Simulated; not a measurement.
**A point defect in C: Li interstitial**

Aim: make a Li interstitial in a supercell of 18 atoms of C, relax it, and find its formation energy, moment and surroundings.

Method: DFT PBE+D3(BJ), scalar-relativistic, plane waves, PAW.

4 further runs of the same task are left out: 4 set aside as unsound or not needed.

## (1) The system as given

It takes space group P6/mmm (No. 191, hexagonal). Conventional cell: a = 2.465 Å, b = 2.465 Å, c = 3.567 Å, α = 90.00°, β = 90.00°, γ = 120.00°. C (site symmetry -6m2) is surrounded by 3 C at 1.42 Å.

Coordinates:

```
CELL_PARAMETERS angstrom
2.46474 0.00000 0.00000
-1.23237 2.13453 0.00000
0.00000 0.00000 3.56743
ATOMIC_POSITIONS crystal
C 0.33333 0.66667 0.00000
C 0.66667 0.33333 0.00000
```

It goes back to an entry of the Materials Project, which need not be the stable form.

This cell was relaxed beforehand with the same method: volume 9.38 Å³/atom, gap on the mesh none (metal).

## (2) The perfect supercell

File input.yaml:

```yaml
crystal:
  lattice:
    - [3.6971072155, -2.1345258462, 3.5674262738]
    - [1.0e-10, 4.2690516922, 3.5674262738]
    - [-3.6971072156, -2.1345258461, 3.5674262738]
  atoms:
    - { symbol: C, position: [0.2222222222, 0.2222222222, 0.5555555556] }
    - { symbol: C, position: [0.8888888889, 0.5555555556, 0.5555555556] }
    - { symbol: C, position: [0.5555555556, 0.2222222222, 0.2222222222] }
    - { symbol: C, position: [0.8888888889, 0.2222222222, 0.8888888889] }
    - { symbol: C, position: [0.2222222222, 0.5555555556, 0.2222222222] }
    - { symbol: C, position: [0.5555555556, 0.8888888889, 0.5555555556] }
    - { symbol: C, position: [0.8888888889, 0.8888888889, 0.2222222222] }
    - { symbol: C, position: [0.5555555556, 0.5555555556, 0.8888888889] }
    - { symbol: C, position: [0.2222222222, 0.8888888889, 0.8888888889] }
    - { symbol: C, position: [0.4444444444, 0.1111111111, 0.4444444444] }
    - { symbol: C, position: [0.1111111111, 0.4444444444, 0.4444444444] }
    - { symbol: C, position: [0.7777777778, 0.1111111111, 0.1111111111] }
    - { symbol: C, position: [0.1111111111, 0.1111111111, 0.7777777778] }
    - { symbol: C, position: [0.4444444444, 0.4444444444, 0.1111111111] }
    - { symbol: C, position: [0.7777777778, 0.7777777778, 0.4444444444] }
    - { symbol: C, position: [0.1111111111, 0.7777777778, 0.1111111111] }
    - { symbol: C, position: [0.7777777778, 0.4444444444, 0.7777777778] }
    - { symbol: C, position: [0.4444444444, 0.7777777778, 0.7777777778] }
basis:
  ecutwfc: 420
  xc_grid: 2
kpoints:
  mp_grid: { grid: [1, 1, 1], shift: [0.0, 0.0, 0.0] }
hamiltonian:
  xc: pbe
  dispersion: d3bj
scf:
  occupations: { method: gaussian, width: 0.1 }
output:
  forces: true
  stress: true
  eigenvalues: true
```

The run is started by

```sh
dft run input.yaml --threads 4 --pin off --max-ram 8192MiB --backend cpu --events-out ev --progress --plain --runs-dir out
```

Output (excerpt; [...] marks lines left out):

```text
Warning: RAYON_NUM_THREADS=4 ignored (pool sized by the plan → 4); use --threads N
[...]
Pseudopotentials: kind: paw
Pseudopotential: C, paw, valence charge 4, recommended cutoff 420 eV (normal), C.paw
Functional definition: PBE
[...]
Crystal: 18 atoms, lattice volume = 168.916 Å³
Basis set: ecut = 420 eV, 3317 PW (Γ), exchange–correlation on 80×80×80 points (8 copies of the dense FFT grid, shifted against one another)
Bands: 54, of which v1, the nominal top of the filled ones, is band 36 counted from 1 (35 counted from 0)
Symmetry: 108 space group operations
Space group: P6/mmm (ITA 191), of the structure as read, at distance tolerance 5.5e-5 Å
k-points: 1
[...]
SCF iter   1: F=—  HF=-4514.954102 eV  |F-HF|=—  |Δ(HF+E_count)|=         —  Δρ=5.88e-3  dr2=4.19e-2  ethr=1.77e-3  ⟨swp⟩=6.0  Hψ=221  notcnv=0  defer=6
[...]
SCF iter   6: F=-4514.942896 eV  HF=-4514.942896 eV  |F-HF|=1.50e-8  |Δ(HF+E_count)|=   2.75e-7  Δρ=3.66e-6  dr2=5.85e-9  ethr=1.39e-10  ⟨swp⟩=23.0  Hψ=355  notcnv=0
[...]
SCF converged after 6 iterations
Free energy (F): -4514.942896 eV
[...]
E sigma→0 (E₀):  -4514.830058 eV
Entropy (-TS):   -0.225676 eV (-12.538 meV/atom)
Fermi energy:    6.831505 eV
[...]
--- Forces (eV/Å), atoms counted from 1 ---
  atom   1  C      0.00000000    -0.00000000     0.02983991
  atom   2  C      0.00000000    -0.00000000     0.02983991
  atom   3  C      0.00000000    -0.00000000     0.02983991
  atom   4  C      0.00000000    -0.00000000     0.02983991
  atom   5  C      0.00000000    -0.00000000     0.02983991
  atom   6  C      0.00000000    -0.00000000     0.02983991
  atom   7  C      0.00000000    -0.00000000     0.02983991
  atom   8  C      0.00000000    -0.00000000     0.02983991
[...]
--- Stress (GPa, compression-positive) ---
        3.917400      -0.000000      -0.000000
       -0.000000       3.917400       0.000000
       -0.000000       0.000000      -1.746962
  P = ⅓ Tr σ = 2.0293 GPa (20.293 kbar)
--- Band table (eV) ---
[...]
```

Wall time 0.48 s (4 threads of Arm Neoverse V1, shared host); peak memory 0.29 GiB.

The supercell's rows, in vectors of the relaxed cell: 1 -1 1; 1 2 1; -2 -1 1.

## (3) The defect cell

The extra atom is put at (0.167, 0.167, 0.167) of the supercell, the middle of a void of radius 2.28 Å. The other atoms start on their ideal sites. Its neighbours are 12 C at 2.28 Å.

## (4) Relaxation at the host's cell

Edit input.yaml of step 2 so:

```diff
@@ -24,2 +24,3 @@
     - { symbol: C, position: [0.4444444444, 0.7777777778, 0.7777777778] }
+    - { symbol: Li, position: [0.1666666667, 0.1666666667, 0.1666666667] }
 basis:
@@ -36,3 +37,7 @@
   forces: true
-  stress: true
+  stress: false
   eigenvalues: true
+relax:
+  adjacent_minimum: "off"
+  f_tol: 0.025
+  max_steps: 45
```

The run is started by

```sh
dft run input.yaml --threads 4 --pin off --max-ram 8192MiB --backend cpu --events-out ev --progress --plain --runs-dir out
```

Output (excerpt; [...] marks lines left out):

```text
Warning: RAYON_NUM_THREADS=4 ignored (pool sized by the plan → 4); use --threads N
[...]
Pseudopotentials: kind: paw
Pseudopotential: C, paw, valence charge 4, recommended cutoff 420 eV (normal), C.paw
Pseudopotential: Li, paw, valence charge 3, recommended cutoff 420 eV (normal), Li.paw
Functional definition: PBE
[...]
Crystal: 19 atoms, lattice volume = 168.916 Å³
Basis set: ecut = 420 eV, 3317 PW (Γ), exchange–correlation on 80×80×80 points (8 copies of the dense FFT grid, shifted against one another)
Bands: 57, of which v1, the nominal top of the filled ones, is band 38 counted from 1 (37 counted from 0)
Symmetry: 12 space group operations
Space group: R-3m (ITA 166), of the structure as read, at distance tolerance 5.5e-5 Å
k-points: 1
[...]
SCF iter   1: F=—  HF=-4719.816760 eV  |F-HF|=—  |Δ(HF+E_count)|=         —  Δρ=9.64e-3  dr2=1.80e-1  ethr=1.77e-3  ⟨swp⟩=6.0  Hψ=253  notcnv=0  defer=9
[...]
relax step   1: F+E_penalty+E_count = -4719.76574871 eV  Δ(F+E_penalty+E_count) = +0.000e0 eV  max|allowed force component| = 1.467e0 eV/Å  Δτ_max = 0.0000 Å  (9 SCF iters, dr2 threshold 1.56e-5 eV, accepted)
[...]
relax step   2: F+E_penalty+E_count = -4720.03411555 eV  Δ(F+E_penalty+E_count) = -2.684e-1 eV  max|allowed force component| = 1.533e0 eV/Å  Δτ_max = 0.0379 Å  (7 SCF iters, dr2 threshold 1.00e-4 eV, accepted)
[...]
relax step   3: F+E_penalty+E_count = -4713.91751760 eV  Δ(F+E_penalty+E_count) = +6.117e0 eV  max|allowed force component| = 7.658e0 eV/Å  Δτ_max = 0.1952 Å  (9 SCF iters, dr2 threshold 1.00e-4 eV, rejected (line search))
[...]
SCF iter   7: F=—  HF=-4720.221558 eV  |F-HF|=—  |Δ(HF+E_count)|=   1.69e-4  Δρ=2.42e-4  dr2=1.29e-4  ethr=1.21e-6  ⟨swp⟩=3.0  Hψ=91  notcnv=0  defer=11
```

## (5) More of the same log: Li interstitial, charge +0, atoms relaxed at the host's cell

The log, continued:

```text
SCF iter   8: F=—  HF=-4720.221548 eV  |F-HF|=—  |Δ(HF+E_count)|=   1.05e-5  Δρ=1.16e-4  dr2=4.56e-5  ethr=1.72e-7  ⟨swp⟩=2.0  Hψ=81  notcnv=0  defer=11
SCF iter   9: F=—  HF=-4720.221548 eV  |F-HF|=—  |Δ(HF+E_count)|=   2.66e-7  Δρ=8.74e-5  dr2=1.70e-5  ethr=6.08e-8  ⟨swp⟩=1.0  Hψ=57  notcnv=0  defer=11
SCF iter  10: F=—  HF=-4720.221546 eV  |F-HF|=—  |Δ(HF+E_count)|=   1.77e-6  Δρ=5.27e-5  dr2=8.29e-6  ethr=2.27e-8  ⟨swp⟩=2.0  Hψ=71  notcnv=0  defer=11
SCF iter  11: F=—  HF=-4720.221544 eV  |F-HF|=—  |Δ(HF+E_count)|=   1.82e-6  Δρ=1.66e-5  dr2=5.65e-7  ethr=1.11e-8  ⟨swp⟩=2.0  Hψ=71  notcnv=0  defer=11
SCF iter  12: F=-4720.221544 eV  HF=-4720.221544 eV  |F-HF|=2.47e-9  |Δ(HF+E_count)|=   2.95e-8  Δρ=3.36e-6  dr2=2.30e-8  ethr=1.33e-10  ⟨swp⟩=12.0  Hψ=330  notcnv=0
SCF 4 converged in 12 iterations: F = -4720.221544 eV  dr2 = 2.30e-8
relax step   4: F+E_penalty+E_count = -4720.22154447 eV  Δ(F+E_penalty+E_count) = -1.874e-1 eV  max|allowed force component| = 1.266e-1 eV/Å  Δτ_max = 0.0184 Å  (12 SCF iters, accepted)
SCF iter   1: F=—  HF=-4720.223325 eV  |F-HF|=—  |Δ(HF+E_count)|=         —  Δρ=7.46e-4  dr2=5.88e-4  ethr=1.10e-5  ⟨swp⟩=2.0  Hψ=101  notcnv=0  defer=1
preconditioner: auto → LDOS  [insulator: Δε(μ)=0.661 eV  Ē_g=15.196 eV  σ=0.100 eV  W_gap=0.75  n_scr=32 (ndim 8)  ℏωp=24.4 eV  f_vac=0.038  D(μ)=17.98/eV (n_scr^D=232)  ε∞_Penn≈3.6  β→1.0]
SCF iter   2: F=—  HF=-4720.223245 eV  |F-HF|=—  |Δ(HF+E_count)|=   7.99e-5  Δρ=3.22e-4  dr2=2.23e-4  ethr=7.85e-7  ⟨swp⟩=2.0  Hψ=93  notcnv=0  defer=1
SCF iter   3: F=—  HF=-4720.223159 eV  |F-HF|=—  |Δ(HF+E_count)|=   8.61e-5  Δρ=4.73e-5  dr2=2.59e-6  ethr=2.98e-7  ⟨swp⟩=2.0  Hψ=83  notcnv=0  defer=1
SCF iter   4: F=-4720.223158 eV  HF=-4720.223158 eV  |F-HF|=3.55e-7  |Δ(HF+E_count)|=   3.65e-7  Δρ=1.51e-5  dr2=5.28e-7  ethr=1.34e-9  ⟨swp⟩=10.0  Hψ=258  notcnv=0
SCF 5 converged in 4 iterations: F = -4720.223158 eV  dr2 = 5.28e-7
relax step   5: F+E_penalty+E_count = -4720.22315805 eV  Δ(F+E_penalty+E_count) = -1.614e-3 eV  max|allowed force component| = 1.334e-2 eV/Å  Δτ_max = 0.0025 Å  (4 SCF iters, dr2 threshold 1.00e-6 eV, accepted)
iter 1 solved again at ethr=7.11e-10 eV; its pass at ethr=3.10e-3 eV (dr2=5.33e-7 eV) is discarded
SCF iter   1: F=—  HF=-4720.223129 eV  |F-HF|=—  |Δ(HF+E_count)|=         —  Δρ=1.51e-5  dr2=5.31e-7  ethr=7.11e-10  ⟨swp⟩=1.0  Hψ=140  notcnv=0
preconditioner: auto → LDOS  [insulator: Δε(μ)=0.664 eV  Ē_g=15.197 eV  σ=0.100 eV  W_gap=0.75  n_scr=32 (ndim 8)  ℏωp=24.4 eV  f_vac=0.038  D(μ)=17.98/eV (n_scr^D=232)  ε∞_Penn≈3.6  β→1.0]
SCF iter   2: F=—  HF=-4720.223158 eV  |F-HF|=—  |Δ(HF+E_count)|=   2.97e-5  Δρ=1.11e-5  dr2=3.07e-7  ethr=7.08e-10  ⟨swp⟩=2.0  Hψ=83  notcnv=0
SCF iter   3: F=—  HF=-4720.223158 eV  |F-HF|=—  |Δ(HF+E_count)|=   1.51e-8  Δρ=8.59e-6  dr2=2.12e-7  ethr=4.10e-10  ⟨swp⟩=3.0  Hψ=90  notcnv=0
SCF iter   4: F=-4720.223158 eV  HF=-4720.223158 eV  |F-HF|=3.17e-8  |Δ(HF+E_count)|=   4.28e-8  Δρ=3.84e-6  dr2=4.34e-8  ethr=1.33e-10  ⟨swp⟩=3.0  Hψ=198  notcnv=0
SCF 6 converged in 4 iterations: F = -4720.223158 eV  dr2 = 4.34e-8
relax step   6: F+E_penalty+E_count = -4720.22315830 eV  Δ(F+E_penalty+E_count) = -2.444e-7 eV  max|allowed force component| = 1.329e-2 eV/Å  Δτ_max = 0.0000 Å  (4 SCF iters, accepted)
SCF converged after 4 iterations
Free energy (F): -4720.223158 eV
Harris-Foulkes:  -4720.223158 eV  (|F-HF|=3.17e-8)
Internal energy: -4720.133278 eV  (E = F + TS)
E sigma→0 (E₀):  -4720.178218 eV
Entropy (-TS):   -0.089881 eV (-4.731 meV/atom)
Fermi energy:    7.571327 eV
--- Per-component energies (eV) ---
  E_band       = -233.311867
  E_kinetic    = 1682.195263
  E_local      = -3062.213433  (includes V_loc(G=0)·N_el)
  E_nonlocal   = 457.643900
  E_hartree    = 957.823571
  E_xc         = -878.315825
  E_vxc        = -1088.441118  (∫ρ·V_xc dr)
  E_paw        = -1811.577342  (= ΣΔE_a)
  E_vpaw       = -138.144832  (= ΣTr[D̂ρ^β])
  E_aug_tail   = 0.000152  (compensation charges beyond the density's cutoff)
  E_ewald      = -2063.123408
  E_disp       = -2.566155  (pairwise vdW)
  E_smearing   = -0.089881  (= −TS)
  E_closure    = 0.000000  (closes the sum)
  Σ components = -4720.223158   (vs F -4720.223158, Δ=0.00e0)
--- Forces (eV/Å), atoms counted from 1 ---
  atom   1  C     -0.01135349    -0.00655494     0.00692203
  atom   2  C     -0.00223964     0.00129306    -0.01329210
  atom   3  C      0.01135349    -0.00655494     0.00692203
  atom   4  C     -0.00000000    -0.01295278     0.00800607
  atom   5  C      0.00000000     0.01310988     0.00692203
  atom   6  C     -0.00000000    -0.00258611    -0.01329210
  atom   7  C      0.01121744     0.00647639     0.00800607
  atom   8  C      0.00223964     0.00129306    -0.01329210
  atom   9  C     -0.01121744     0.00647639     0.00800607
  atom  10  C      0.00000000     0.01295278    -0.00800607
  atom  11  C      0.01121744    -0.00647639    -0.00800607
  atom  12  C     -0.01135349     0.00655494    -0.00692203
  atom  13  C      0.01135349     0.00655494    -0.00692203
  atom  14  C     -0.01121744    -0.00647639    -0.00800607
  atom  15  C     -0.00223964    -0.00129306     0.01329210
  atom  16  C     -0.00000000    -0.01310988    -0.00692203
  atom  17  C      0.00000000     0.00258611     0.01329210
  atom  18  C      0.00223964    -0.00129306     0.01329210
  atom  19  Li     0.00000000     0.00000000    -0.00000000
  max |Σ_I F_I| component: 5.64e-18 eV/Å
--- Band table (eV) ---
  k-point 0: bands = ["-39.9099", "-12.7655", "-10.5075", "-10.1327", "-9.9625", "-9.9625", "-9.8155", "-9.8155", "-5.9934", "-5.9934", "-5.5341", "-5.5341", "-3.8290", "-3.5844", "-2.8476", "-2.8476", "-2.8305", "-2.8305", "-2.4163", "-2.3929", "-0.2211", "0.8465", "1.0313", "1.2476", "1.2476", "1.2914", "1.2914", "1.4748", "1.6396", "1.6396", "1.7547", "2.0019", "2.0019", "3.9408", "3.9408", "6.9556", "6.9556", "7.6190", "7.6190", "10.3381", "11.1823", "11.1823", "11.3859", "11.3859", "11.6927", "11.8834", "13.6943", "13.9934", "14.8335", "14.8335", "15.0292", "15.0292", "15.1165", "15.1165", "15.2848", "15.2848", "16.6748"]
--- Relaxed structure (6 steps of the walk, 5 accepted, 0 SCFs on fresh bases) ---
  F+E_penalty+E_count = -4720.22315830 eV   max|allowed force component| = 1.329e-2 eV/Å
  atoms:
    - { symbol: C, position: [0.227726674921401, 0.22772667492140103, 0.5557538825813269] }
    - { symbol: C, position: [0.8858120122488792, 0.5582043478220506, 0.5582043478220508] }
    - { symbol: C, position: [0.5557538825813269, 0.22772667492140103, 0.22772667492140106] }
    - { symbol: C, position: [0.885753832182583, 0.21508394795355218, 0.8857538321825831] }
    - { symbol: C, position: [0.22772667492140097, 0.5557538825813267, 0.22772667492140097] }
    - { symbol: C, position: [0.5582043478220508, 0.8858120122488793, 0.5582043478220509] }
    - { symbol: C, position: [0.8857538321825833, 0.8857538321825833, 0.21508394795355235] }
    - { symbol: C, position: [0.5582043478220506, 0.5582043478220506, 0.8858120122488793] }
    - { symbol: C, position: [0.21508394795355235, 0.8857538321825833, 0.8857538321825833] }
    - { symbol: C, position: [0.44757950115075024, 0.11824938537978108, 0.44757950115075024] }
    - { symbol: C, position: [0.11824938537978114, 0.4475795011507502, 0.44757950115075024] }
    - { symbol: C, position: [0.7775794507520065, 0.10560665841193226, 0.10560665841193237] }
    - { symbol: C, position: [0.10560665841193234, 0.10560665841193231, 0.7775794507520066] }
    - { symbol: C, position: [0.4475795011507502, 0.4475795011507502, 0.11824938537978108] }
    - { symbol: C, position: [0.7751289855112827, 0.7751289855112827, 0.4475213210844542] }
    - { symbol: C, position: [0.10560665841193234, 0.7775794507520065, 0.10560665841193234] }
    - { symbol: C, position: [0.7751289855112826, 0.4475213210844541, 0.7751289855112826] }
    - { symbol: C, position: [0.4475213210844542, 0.7751289855112827, 0.7751289855112827] }
    - { symbol: Li, position: [0.16666666666666669, 0.16666666666666669, 0.16666666666666669] }
```

Run time: 3.1 s. Hardware: 4 threads of Arm Neoverse V1, shared host; peak memory 0.33 GiB.

The steps of the relaxation:

```
step  energy from step 1 (eV/cell)  largest force component (eV/Å)
   1                        0.0000                          1.4666
   2                       -0.2684                          1.5335
  3x                        5.8482                          7.6584
   4                       -0.4558                          0.1266
   5                       -0.4574                          0.0133
   6                       -0.4574                          0.0133
```

Step 1 is the start. Step 6 solves the same geometry again. 1 step was tried and not accepted (marked x).

The largest move, 0.05 Å, is shared by several atoms, C4 among them.

## (6) Putting the energies together

| charge | E(defect cell) - E(host) (eV) | formation energy (eV) | moment over the host's (μB) | largest move (Å) | neighbours |
| --- | --- | --- | --- | --- | --- |
| 0 | -205.348 | -0.48 | 0.00 | 0.05 | 6 C at 2.30 Å, 6 C at 2.31 Å |

Atoms are taken from and returned to the elements' standard states: Li -204.869 eV an atom at this level.

## (7) Outcome

| quantity | value |
| --- | --- |
| formation energy, neutral (Γ alone, not converged) | -0.48 eV |
| nearest atoms after relaxation, one image of each, neutral | 6 C at 2.30 Å, 6 C at 2.31 Å |

**Reading.** The zone centre alone is far too coarse a mesh for this cell, so these numbers show that error and are not the defect's properties. Spin polarisation was off in the neutral run, so a moment could not show there. With 18 host sites the defect feels its images, so energies are good to tenths of an eV at best. A distortion of lower symmetry was not tried.
